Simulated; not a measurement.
# LaIr3B2 (LaB2Ir3-type): zero-pressure volume and bulk modulus with RPBE + D4

An exercise on one series of results from a longer session: the logs are not shown, and one member is left open.

Program: an electronic-structure code. Level of theory: DFT RPBE + D4, scalar-relativistic, plane waves, PAW. These are calculated values, not measurements.

## The system as given

The structure is hexagonal, space group P6/mmm (No. 191). Conventional cell: a = 5.535 Å, b = 5.535 Å, c = 3.125 Å, α = 90.00°, β = 90.00°, γ = 120.00°. La (site symmetry 6/mmm) has 2 La at 3.12 Å and 12 Ir at 3.18 Å and 6 B at 3.20 Å in its first shell of neighbours. B (site symmetry -6m2) is surrounded by 6 Ir at 2.23 Å and 3 La at 3.20 Å. Ir (site symmetry mmm) is surrounded by 4 B at 2.23 Å.

As a file:

```
CELL_PARAMETERS angstrom
5.53510 0.00000 0.00000
-2.76755 4.79354 0.00000
0.00000 0.00000 3.12490
ATOMIC_POSITIONS crystal
La 0.00000 0.00000 0.00000
B 0.33333 0.66667 0.00000
B 0.66667 0.33333 0.00000
Ir 0.50000 0.00000 0.50000
Ir 0.50000 0.50000 0.50000
Ir 0.00000 0.50000 0.50000
```

At PBE, an earlier run found 4.21 GPa for this cell of 13.819 Å³/atom (6×6×8 mesh), no gap. The cell is compressed at this level.

Set-up of the first run:

Contents of input.yaml:

```yaml
crystal:
  lattice:
    - [5.5351026912, 0.0, 0.0]
    - [-2.7675513456, 4.7935395431, 0.0]
    - [0.0, 0.0, 3.1248985185]
  atoms:
    - { symbol: La, position: [0.0, 0.0, 0.0] }
    - { symbol: B, position: [0.3333333333, 0.6666666667, 0.0] }
    - { symbol: B, position: [0.6666666667, 0.3333333333, 0.0] }
    - { symbol: Ir, position: [0.5, 0.0, 0.5] }
    - { symbol: Ir, position: [0.5, 0.5, 0.5] }
    - { symbol: Ir, position: [0.0, 0.5, 0.5] }
basis:
  ecutwfc: 420
  ecutrho_ratio: 4
kpoints:
  mp_grid: { grid: [6, 6, 8] }
hamiltonian:
  xc: rpbe
  dispersion: d4
scf:
  occupations: { method: gaussian, width: 0.05 }
output:
  forces: true
  stress: true
  eigenvalues: true
relax:
  f_tol: 0.02
  max_steps: 40
  cell: { stress_tol: 0.2, fix: [volume] }
```

On the command line:

```sh
> dft run input.yaml --threads 8 --pin off --max-ram 12288MiB --backend cpu --events-out ev --progress --plain --runs-dir out
```

Among the steps run: At the given cell; Stepping to 13.369 Å³/atom; Stepping to 13.541 Å³/atom; Volume × 0.98 of the new zero; Volume × 1.02 of the new zero; Volume × 0.96 of the new zero; Volume × 1.04 of the new zero.

One of the session's tables, all rows but one given; the rest of the session is left out.

It belongs to the step «Energy and pressure against volume». 

| volume (Å³/atom) | energy (meV/atom) | pressure (GPa) |
| --- | --- | --- |
| 12.999 | 18.32 | 11.22 |
| 13.270 | ? | ? |
| 13.541 | 0.00 | -0.01 |
| 13.812 | 4.11 | -4.76 |
| 14.082 | 15.80 | -8.99 |

Estimate the missing values for volume (Å³/atom) = 13.270.

Worked estimate for «energy (meV/atom)». A straight line through the neighbours (12.999, 18.32) and (13.541, 0.00) gives 18.32 + (0.00 − 18.32) × (13.270 − 12.999) / (13.541 − 12.999) = 9.16; a parabola fitted to 3 rows on both sides gives 4.74.

As computed: energy (meV/atom): 4.40; pressure (GPa): 5.32. In «energy (meV/atom)» the line misses by +4.76 and the parabola by +0.34.

Time and hardware: 8 of the runs behind this (inputs of 6 atoms) took 3.5 to 4.7 s of wall time each (median 3.8 s), on 8 threads of Arm Neoverse V2. Among them: PBE fixed-volume relaxation, 3.5 s. The hosts were shared, so the times are rough. The program was a development build.
